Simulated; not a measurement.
Method: DFT PBE, scalar-relativistic, plane waves, PAW. All cells share a 420 eV cutoff and Γ-centred k meshes spaced at most about 0.3 Å⁻¹ (about 0.25 or finer for metals, 2π included). No spin polarisation.

All energies are static (0 K, no zero-point motion).

Question: Which of these relaxed structures of Rb3Bi is the lowest in energy?
A.

```
CELL_PARAMETERS angstrom
5.86157 0.00000 0.00000
0.00000 5.86157 0.00000
0.00000 0.00000 5.86157
ATOMIC_POSITIONS crystal
Rb 0.00000 0.50000 0.50000
Rb 0.50000 0.00000 0.50000
Rb 0.50000 0.50000 0.00000
Bi 0.00000 0.00000 0.00000
```

B.

```
CELL_PARAMETERS angstrom
7.32533 0.00000 0.00000
0.00000 7.32533 0.00000
0.00000 0.00000 7.32533
ATOMIC_POSITIONS crystal
Rb 0.50000 0.00000 0.00000
Rb 0.00000 0.50000 0.00000
Rb 0.00000 0.00000 0.50000
Bi 0.00000 0.00000 0.00000
```

C.

```
CELL_PARAMETERS angstrom
0.00000 4.57170 4.57170
4.57170 0.00000 4.57170
4.57170 4.57170 0.00000
ATOMIC_POSITIONS crystal
Rb 0.50000 0.50000 0.50000
Rb 0.75000 0.75000 0.75000
Rb 0.25000 0.25000 0.25000
Bi 0.00000 0.00000 0.00000
```

D.

```
CELL_PARAMETERS angstrom
4.53422 0.00000 0.00000
0.00000 4.53422 0.00000
0.00000 0.00000 12.37922
ATOMIC_POSITIONS crystal
Rb 0.50000 0.50000 0.83269
Rb 0.00000 0.00000 0.50000
Rb 0.50000 0.50000 0.16731
Bi 0.00000 0.00000 0.00000
```

E.

```
CELL_PARAMETERS angstrom
6.53821 0.00000 0.00000
-3.26911 5.66226 0.00000
0.00000 0.00000 11.59402
ATOMIC_POSITIONS crystal
Rb 0.33333 0.66667 0.91974
Rb 0.66667 0.33333 0.41974
Rb 0.00000 0.00000 0.25000
Rb 0.66667 0.33333 0.08026
Rb 0.00000 0.00000 0.75000
Rb 0.33333 0.66667 0.58026
Bi 0.66667 0.33333 0.75000
Bi 0.33333 0.66667 0.25000
```

Answer: E. The next of these, C, lies 29 meV/atom higher. Forms: E Na3As type, P6_3/mmc; C BiF3 (D0_3) type, Fm-3m; B ReO3 type, Pm-3m; A Cu3Au (L1_2) type, Pm-3m; D P4/mmm. Counting all near atoms (those within 1.25 times the shortest distance at each site; a plus sign parts nearer from farther groups; a slash parts the counts of unlike sites): E has Rb 3+6/11, Bi 5+6; C has Rb 8+6, Bi 8+6; B has Rb 2, Bi 6; A has Rb 12, Bi 12; D has Rb 9/4+8, Bi 8+4. Origin: A, B and D, invented; C, reached from a Materials Project cell, among other starts; E, reached from a Materials Project cell.

The k mesh leaves some 4 meV/atom of noise in the energy of each metallic cell. These runs have no spin–orbit coupling, which can matter for Bi. Cells relaxed within their symmetry can be saddle points. Some types were kept out of the candidates beforehand, so the set may lack a known form.
